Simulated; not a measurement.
**A vibration from a frozen displacement in ZnSe**

Method: DFT r2SCAN, scalar-relativistic, plane waves, PAW. Cutoff 500 eV, Γ-centred 8×8×8 k-points, Gaussian smearing of 0.05 eV. No spin polarisation. Energies are free energies at this smearing, counted from the undisturbed cell; pressure is positive in compression.

The undisturbed cell (as given, not relaxed at this level; it stands at -0.1 GPa):

```
Zn Se
1.0
     0.00000    2.83380    2.83380
     2.83380    0.00000    2.83380
     2.83380    2.83380    0.00000
Zn Se
1 1
Direct
  0.00000 0.00000 0.00000
  0.75000 0.75000 0.75000
```

Every Se atom is moved by x along the Cartesian unit vector (0.000, -0.707, -0.707); the cell and all other atoms stay fixed. The cell's volume is 45.51 Å³; the moved atoms weigh 78.971 u together and the others 65.380 u. Some rows repeat others by symmetry and weren't run.

| x (Å) | ΔE (meV/cell) | total force on the moved atoms along the move (eV/Å) | pressure (GPa) |
| --- | --- | --- | --- |
| -0.2000 | 112.66 | 1.1587 | 1.0352 |
| -0.1750 | 85.68 | 1.0007 | 0.7714 |
| -0.1500 | 62.58 | 0.8480 | 0.5445 |
| -0.1250 | 43.24 | 0.6998 | 0.3538 |
| -0.1000 | 27.56 | 0.5552 | 0.1986 |
| -0.0750 | 15.45 | 0.4138 | 0.0785 |
| -0.0500 | 6.85 | 0.2746 | -0.0071 |
| -0.0250 | 1.71 | 0.1369 | -0.0582 |
| 0.0000 | 0.00 | 0.0000 | -0.0753 |
| 0.0250 | 1.71 | -0.1369 | -0.0582 |
| 0.0500 | 6.85 | -0.2746 | -0.0071 |
| 0.0750 | 15.45 | -0.4138 | 0.0785 |
| 0.1000 | 27.56 | -0.5552 | 0.1986 |
| 0.1250 | 43.24 | -0.6998 | 0.3538 |
| 0.1500 | 62.58 | -0.8480 | 0.5445 |
| 0.1750 | 85.68 | -1.0007 | 0.7714 |
| 0.2000 | 112.66 | -1.1587 | 1.0352 |

Problem. What frequency belongs to this motion?

Solution. The force constant is k = −dF/dx = 5.476 eV/Å², from the parabola through x = -0.0250, 0 and 0.0250. In every cell the moved atoms swing against the rest, so the mass is μ = m₁m₂/(m₁ + m₂) = 35.768 u, and ν̃ = 521.5 cm⁻¹ × √(|k|/μ) = 204 cm⁻¹. To first order in x, and within 1 %, the force on every atom lies along the move and, within each of the two groups, in proportion to the atom's mass, so this is itself a mode at the zone centre of this cell, taken without macroscopic field (the transverse frequency in a polar insulator).

Problem. How far does the harmonic law reach?

Solution. At x = -0.200 Å, kx²/2 = 109.52 meV against the computed 112.66 meV (+2.9 %): the well is still close to harmonic there.

Problem. The pressure changes with x². What does that say about the frequency under compression?

Solution. With E = k(V)x²/2, k ∝ V^(−2γ) and x scaling with the cell as V^(1/3), P − P0 = −∂E/∂V = (2γ − 2/3) ΔE/V. At x = 0.0500 Å, V(P − P0) = 45.51 × 0.06823 / 160.2 eV = 19.38 meV and ΔE = 6.85 meV, so γ = 1/3 + V(P − P0)/(2ΔE) = 1.75. This is the Grüneisen parameter of the motion under uniform scaling of the cell: shrinking the cell evenly by 1 % in volume raises the frequency by about 1.75 %.

The 204 cm⁻¹ motion is the transverse optical mode of zinc blende ZnSe, close to its well-known measured position. Its restoring force comes mainly from the polar covalent Zn–Se bonds. For this direction of displacement, one bond of each Se shortens, one lengthens and two stay nearly unchanged to first order, so the odd anharmonic terms of the two strained bonds cancel. The evenness of the well is therefore a matter of symmetry, and the small excess of 2.9 % reflects only the even terms. Along a bond direction, compression and stretching are inequivalent and a cubic term is allowed, although the harmonic frequency is the same because the mode is threefold degenerate.

The positive Grüneisen parameter shows that anharmonicity is present all the same: shorter bonds are stiffer, as short-range repulsion steepens faster than the attraction. The near-harmonic profile thus can't be taken as a sign of weak phonon–phonon scattering, since the cubic coupling that lets this mode decay is invisible along the chosen path.

Timing: 9 of the runs behind this (r2SCAN single point; inputs of 2 atoms) needed 5.4 to 15 s of wall time each (median 11 s), on one thread of Intel Xeon 6975P-C (Granite Rapids) or Intel Xeon Platinum 8259CL (Skylake/Cascade Lake). Launch command: `dft run input.yaml --threads 1 --pin off --max-ram 2560MiB --backend cpu --events-out ev --progress --plain --runs-dir out`. The hosts were shared, so the times are rough. The program was a development build.
